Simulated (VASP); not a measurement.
Crystal: CsCaF3.

```
Cs Ca F
1.0
     4.52053    0.00000    0.00000
     0.00000    4.52053    0.00000
     0.00000    0.00000    4.52053
Cs Ca F
1 1 3
Direct
  0.00000 0.00000 0.00000
  0.50000 0.50000 0.50000
  0.50000 0.50000 0.00000
  0.50000 0.00000 0.50000
  0.00000 0.50000 0.50000
```

The cell comes from a database or a generator and needn't be the stable form of this composition.

Program: VASP 6.6.1. Alike in all runs: potentials or basis VASP PAW PBE potentials, release 64 (Cs_sv, Ca_sv, F); cell as given; cutoff (eV) 520. Hardware: 1 thread of Intel(R) Xeon(R) 6975P-C (Granite Rapids) (shared host).

Task: Order these runs on this cell by their wall time, lowest first.
A. task single point; level PBE; spin off; k mesh 6 × 6 × 6; smearing gaussian 0.011 eV
B. task band structure; level PW91; spin off; k mesh 6 × 6 × 6; smearing fermi-dirac 0.05 eV
C. task band structure; level PBEsol; spin SOC, no magnetisation; k mesh 5 × 5 × 5; smearing fermi-dirac 0.05 eV

Result: A (20 s), B (80 s), C (250 s).
